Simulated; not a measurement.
# Al2Os (I4/mmm): band structure with PBE

Aim: the band structure of Al2Os with PBE.

Everything below comes from runs of the program. Logs are shortened: lines on timing, memory, paths and dates and some standing lists are left out, and cuts for length are marked.

### 1 The crystal as given

Symmetry: I4/mmm, No. 139, tetragonal system. The conventional cell has a = 3.155 Å, b = 3.155 Å, c = 8.303 Å, α = 90.00°, β = 90.00°, γ = 90.00°. Os (site symmetry 4/mmm) is surrounded by 10 Al at 2.60 to 2.81 Å. Al (site symmetry 4mm) has 5 Os at 2.60 to 2.81 Å and 5 Al at 2.67 to 2.68 Å as nearest neighbours.

The cell comes from a database or a generator and needn't be the stable form of this composition.

### 2 Band structure, PBE, spin-orbit coupling, no magnetisation

input.yaml

```yaml
crystal:
  lattice:
    - [-1.5776634096, 1.5776634096, 4.1512701384]
    - [1.5776634096, -1.5776634096, 4.1512701384]
    - [1.5776634096, 1.5776634096, -4.1512701384]
  atoms:
    - { symbol: Os, position: [0.0, 0.0, 0.0] }
    - { symbol: Al, position: [0.66133186, 0.66133186, 0.0] }
    - { symbol: Al, position: [0.33866814, 0.33866814, 0.0] }
hamiltonian:
  xc: pbe
  pseudopotentials: { kind: paw_fr }
magnetization:
  noncollinear: true
  spin_orbit: true
kpoints:
  mp_grid: { grid: [9, 9, 9] }
  band_path:
    path:
      - [[0.0, 0.0, 0.0], [-0.5, 0.5, 0.0], [-0.5, 0.5, -0.0722165471], [-0.2861082736, 0.2861082736, -0.2861082736], [0.0, 0.0, 0.0], [0.5, 0.5, -0.5], [0.2861082736, 0.7138917264, -0.7138917264], [0.0, 0.5, -0.5], [-0.25, 0.75, -0.25], [0.0722165471, 0.9277834529, -0.5], [0.5, 0.5, -0.5]]
      - [[-0.5, 0.5, 0.0], [-0.25, 0.75, -0.25]]
    npoints: 14
scf:
  occupations: { method: methfessel_paxton, width: 0.1 }
  n_extra_bands: 7
output:
  forces: true
  stress: true
  eigenvalues: true
  fatbands: false
```

Potentials or basis: built-in PAW.

Run with:

```console
dft run input.yaml --threads 2 --pin off --max-ram 5632MiB --backend cpu --events-out ev --progress --plain --runs-dir out
```

Output:

```text
Warning: RAYON_NUM_THREADS=2 ignored (pool sized by the plan → 2); use --threads N
basis.fft_grid_basis auto: the FFT boxes are laid along the combinations [[1, 0, 1], [0, 1, 1], [0, 0, 1]] of the cell's own vectors, 3.155, 3.155 and 4.713 Å long. The dense box has 24×24×32 points. Along the cell's own vectors, as sized, it would have 32×32×32, 1.78 times as many. Of the 16 symmetry operations that the crystal satisfies within crystal.symmetry.tolerance (time reversal apart; of a slab, those that keep its plane) the dense box along the cell's own vectors carries 16, and the one as laid loses 12 of those. basis.fft_grid_basis: typed keeps the cell's own vectors: state it where this run's energies or levels are differenced outside the engine with another run's, or held beside a run that keeps those vectors.
scf.n_extra_bands = 7 over 22 filled bands (N_el = 22.0): the run solves 29 bands
Engine: dft, aarch64-unknown-linux-gnu
Pseudopotentials: kind: paw_fr
Pseudopotential: Os, paw_fr, valence charge 16, recommended cutoff 420 eV (normal), Os.paw#standard-fr
Pseudopotential: Al, paw_fr, valence charge 3, recommended cutoff 420 eV (normal), Al.paw#standard-fr
Functional definition: PBE
  parameter kappa = 0.804
  parameter beta = 0.06672455060314922
  exchange = pbe_x(kappa = kappa, mu = beta*pi^2/3)
  correlation = pbe_c(beta = beta)
non-collinear run that drives no moment, with spin-orbit: no starting moment large enough to seed its density (crystal.atoms[].spin), no starting occupations that ask for one, no magnetisation constraint and no magnetic field, so the semilocal B_xc is pinned to zero
Crystal: 3 atoms, lattice volume = 41.330 Å³
Basis set: ecut = 420 eV, 793 PW (Γ), FFT grids on a1+a3, a2+a3, a3, exchange–correlation on 48×48×64 points (8 copies of the dense FFT grid, shifted against one another)
Bands: 29, of which v1, the nominal top of the filled ones, is band 22 counted from 1 (21 counted from 0)
Symmetry: 16 space group operations + 16 with time reversal
Magnetic group: BNS 139.532 (UNI 1192), of the structure as read, at distance tolerance 3.5e-5 Å
k-points: 75 of 729
Projection manifold: j_resolved (fully-relativistic pseudo-atomic orbitals)
Non-local potential: Os, projectors of the file, l = 0: 3, l = 1: 4, l = 2: 4, l = 3: 2
Non-local potential: Al, projectors of the file, l = 0: 2, l = 1: 4, l = 2: 2
PAW form: soft (Blöchl's): semilocal exchange-correlation on the pseudo side does not see the compensation charge
PAW one-centre angular grid: Os, 590 points (default); XC on 64 Gauss nodes
PAW one-centre angular grid: Al, 110 points (default); XC on 64 Gauss nodes
Initial density: superposition of atomic densities (chi_scale 0.1, normalization cell, long waves kept (reshape's long-wave potential 0.00 eV rms))
Initial wavefunctions: pseudopotential atomic-orbital guess
Functional: x = pbe(κ = 0.804, μ = 0.2195149727645171), c = pbe(β = 0.06672455060314922)
SCF iter   1: F=—  HF=-12490.703535 eV  |F-HF|=—  |Δ(HF+E_count)|=         —  Δρ=5.59e-2  dr2=1.04e0  dr2_m=0.00e0 (ungated)  ethr=3.10e-3  |M|=0.00e0 ∫|m|=0.00e0 μB  |m|>n=0.0e0 m-floor=0.0e0 τ_xc=0.0e0  β_m=0.30  ⟨swp⟩=6.7  Hψ=11262  notcnv=0
preconditioner: auto → none  [insulator: Δε(μ)=0.842 eV  Ē_g=7.514 eV  σ=0.100 eV  W_gap=1.00  n_scr=10 (ndim 8)  ℏωp=21.6 eV  f_vac=0.000  D(μ)=-0.00/eV (n_scr^D=0)  ε∞_Penn≈9.3]
SCF iter   2: F=—  HF=-12490.504359 eV  |F-HF|=—  |Δ(HF+E_count)|=   1.99e-1  S|Δr|=    0.00e0  Δρ=3.07e-2  dr2=2.97e-1  dr2_m=0.00e0 (ungated)  ethr=3.10e-3  |M|=0.00e0 ∫|m|=0.00e0 μB  |m|>n=0.0e0 m-floor=0.0e0 τ_xc=0.0e0  β_m=0.36  ⟨swp⟩=2.1  Hψ=3860  notcnv=0  defer=166
SCF iter   3: F=—  HF=-12490.432698 eV  |F-HF|=—  |Δ(HF+E_count)|=   7.17e-2  S|Δr|=    0.00e0  Δρ=2.02e-2  dr2=1.01e-1  dr2_m=0.00e0 (ungated)  ethr=1.35e-3  |M|=0.00e0 ∫|m|=0.00e0 μB  |m|>n=0.0e0 m-floor=0.0e0 τ_xc=0.0e0  β_m=0.51  ⟨swp⟩=2.3  Hψ=2730  notcnv=0  defer=167
SCF iter   4: F=—  HF=-12490.392859 eV  |F-HF|=—  |Δ(HF+E_count)|=   3.98e-2  S|Δr|=    0.00e0  Δρ=2.24e-3  dr2=9.14e-4  dr2_m=0.00e0 (ungated)  ethr=4.59e-4  |M|=0.00e0 ∫|m|=0.00e0 μB  |m|>n=0.0e0 m-floor=0.0e0 τ_xc=0.0e0  β_m=0.61  ⟨swp⟩=2.8  Hψ=3633  notcnv=0  defer=167
SCF iter   5: F=—  HF=-12490.392484 eV  |F-HF|=—  |Δ(HF+E_count)|=   3.75e-4  S|Δr|=    0.00e0  Δρ=2.56e-4  dr2=1.48e-5  dr2_m=0.00e0 (ungated)  ethr=4.16e-6  |M|=0.00e0 ∫|m|=0.00e0 μB  |m|>n=0.0e0 m-floor=0.0e0 τ_xc=0.0e0  β_m=0.61  ⟨swp⟩=2.1  Hψ=3780  notcnv=0  defer=167
SCF iter   6: F=—  HF=-12490.392484 eV  |F-HF|=—  |Δ(HF+E_count)|=   1.89e-7  S|Δr|=    0.00e0  Δρ=6.47e-5  dr2=4.43e-7  dr2_m=0.00e0 (ungated)  ethr=6.73e-8  |M|=0.00e0 ∫|m|=0.00e0 μB  |m|>n=0.0e0 m-floor=0.0e0 τ_xc=0.0e0  β_m=0.73  ⟨swp⟩=2.5  Hψ=3104  notcnv=0  defer=167
SCF iter   7: F=-12490.392484 eV  HF=-12490.392484 eV  |F-HF|=2.64e-9  |Δ(HF+E_count)|=   1.11e-7  S|Δr|=    0.00e0  Δρ=8.25e-6  dr2=1.36e-8  dr2_m=0.00e0 (ungated)  ethr=4.55e-10  |M|=0.00e0 ∫|m|=0.00e0 μB  |m|>n=0.0e0 m-floor=0.0e0 τ_xc=0.0e0  ⟨swp⟩=8.6  Hψ=8602  notcnv=0
SCF 1 converged in 7 iterations: F = -12490.392484 eV  dr2 = 1.36e-8
NSCF: frozen V_eff on 156 k-points
SCF converged after 7 iterations
Stability not checked: this state was not tested for a lower state beside it, because cold or Methfessel-Paxton smearing, or corrected tetrahedra, fill the levels in a way that the test cannot read (fill_not_monotonic; see scf.lower_state_search)
Magnetization: |M| = 0.0000 μB,  M = (+0.0000, +0.0000, +0.0000) μB
Absolute magnetization: 0.0000 μB (∫|m|)
  site 0: m = (+0.0000, +0.0000, +0.0000) μB, |m| = 0.0000 μB  (R = 1.07 Å)
  site 1: m = (+0.0000, +0.0000, +0.0000) μB, |m| = 0.0000 μB  (R = 1.07 Å)
  site 2: m = (+0.0000, +0.0000, +0.0000) μB, |m| = 0.0000 μB  (R = 1.07 Å)
Free energy (F): -12490.392484 eV
Harris-Foulkes:  -12490.392484 eV  (|F-HF|=2.64e-9)
Internal energy: -12490.392531 eV  (E = F + TS)
E sigma→0 (E₀):  -12490.392496 eV
Entropy (-TS):   0.000047 eV (0.016 meV/atom)
Fermi energy:    15.150607 eV
Step filling:    the computed levels leave a gap of 0.4128 eV = 4.1 smearing widths at the electron count; against every level under it full and every level over it empty, smearing changes F+E_penalty+E_count by +5.08e-3 meV and its σ→0 estimate by -6.63e-3 meV
--- Per-component energies (eV) ---
  E_band       = -174.958751
  E_kinetic    = 615.491195
  E_local      = -1594.141111  (includes V_loc(G=0)·N_el)
  E_nonlocal   = 9.929676
  E_hartree    = 677.192899
  E_xc         = -349.444868
  E_vxc        = -346.359267  (∫ρ·V_xc dr)
  E_paw        = -9970.307162  (= ΣΔE_a)
  E_vpaw       = -214.266103  (= ΣTr[D̂ρ^β])
  E_aug_tail   = -0.000052  (compensation charges beyond the density's cutoff)
  E_ewald      = -1879.113107
  E_smearing   = 0.000047  (= −TS)
  E_closure    = 0.000000  (closes the sum)
  Σ components = -12490.392484   (vs F -12490.392484, Δ=0.00e0)
--- Forces (eV/Å), atoms counted from 1 ---
  atom   1  Os     0.00000000     0.00000000    -0.00000000
  atom   2  Al     0.00000000    -0.00000000     0.11627395
  atom   3  Al     0.00000000     0.00000000    -0.11627395
  max |Σ_I F_I| component: 1.39e-17 eV/Å
--- Stress (GPa, compression-positive) ---
        4.896375       0.000000       0.000000
        0.000000       4.896375       0.000000
       -0.000000      -0.000000       3.996220
  P = ⅓ Tr σ = 4.5963 GPa (45.963 kbar)
--- Band table (eV; the first three rows and the last of 75) ---
  k-point 0: bands = ["-70.6567", "-70.6567", "-39.1131", "-39.1131", "-26.9847", "-26.9847", "-26.9065", "-26.9065", "3.4326", "3.4326", "9.1644", "9.1644", "10.8306", "10.8306", "12.7555", "12.7555", "13.0122", "13.0122", "13.0716", "13.0716", "14.3334", "14.3334", "18.1080", "18.1080", "19.3724", "19.3724", "20.2087", "20.2087", "20.8841"]
  k-point 1: bands = ["-70.6557", "-70.6557", "-39.1170", "-39.1170", "-27.0025", "-27.0025", "-26.9098", "-26.9098", "3.8538", "3.8538", "9.5212", "9.5212", "11.0109", "11.0109", "11.8646", "11.8646", "12.3614", "12.3614", "13.6310", "13.6310", "14.2695", "14.2695", "17.9678", "17.9678", "19.0221", "19.0221", "19.7955", "19.7955", "19.9042"]
  k-point 2: bands = ["-70.6534", "-70.6534", "-39.1268", "-39.1268", "-27.0464", "-27.0464", "-26.9180", "-26.9180", "5.0516", "5.0516", "10.2979", "10.2979", "11.1409", "11.1409", "11.2455", "11.2455", "11.6514", "11.6514", "12.3636", "12.3636", "14.9549", "14.9549", "17.6939", "17.6939", "18.4949", "18.4949", "19.1334", "19.1334", "19.3892"]
  k-point 74: bands = ["-70.6562", "-70.6562", "-39.1153", "-39.1153", "-26.9942", "-26.9942", "-26.9102", "-26.9102", "5.8242", "5.8242", "6.0162", "6.0162", "10.6754", "10.6754", "12.0646", "12.0646", "13.3503", "13.3503", "13.5848", "13.5848", "14.1219", "14.1219", "16.7241", "16.7241", "18.0580", "18.0580", "21.5440", "21.5440", "22.0014"]
```

Wall time 16 s (2 threads of Arm Neoverse V2, shared host); peak memory 0.49 GiB.

Results:

```yaml
Free_energy: -12490.3925 eV
Pressure: 4.6 GPa
Largest_force: 0.116 eV/Å
Band_gap_on_the_k_mesh: 0.41 eV, indirect (least direct gap 1.47 eV)
Band_gap_along_the_path: 0.37 eV, indirect (least direct gap 1.26 eV)
```

Forces on the atoms (eV/Å):
```
Os   0.000  0.000  0.000
Al   0.000  0.000  0.116
Al   0.000  0.000 -0.116
```

Levels at the corners of the path, in eV from the valence-band top:
```tsv
point	band 19	band 20	band 21	band 22	band 23	band 24	band 25	band 26
Γ	-1.88	-1.88	-0.62	-0.62	3.16	3.16	4.42	4.42
X	-1.53	-1.53	-0.65	-0.65	0.89	0.89	1.97	1.97
Y	-1.63	-1.63	-1.11	-1.11	0.71	0.71	2.27	2.27
S	-2.34	-2.34	-1.15	-1.15	0.81	0.81	3.01	3.01
Γ	-1.88	-1.88	-0.62	-0.62	3.16	3.16	4.42	4.42
Z	-1.29	-1.29	-0.51	-0.51	2.51	2.51	2.88	2.88
S1	-2.34	-2.34	-1.15	-1.15	0.81	0.81	3.01	3.01
N	-2.64	-2.64	-1.21	-1.21	1.10	1.10	3.42	3.42
P	-1.67	-1.67	-0.59	-0.59	0.92	0.92	1.60	1.60
Y1	-1.63	-1.63	-1.11	-1.11	0.71	0.71	2.27	2.27
Z	-1.29	-1.29	-0.51	-0.51	2.51	2.51	2.88	2.88
X	-1.53	-1.53	-0.65	-0.65	0.89	0.89	1.97	1.97
P	-1.67	-1.67	-0.59	-0.59	0.92	0.92	1.60	1.60
```

As with any semilocal functional, this PBE gap is likely too small.
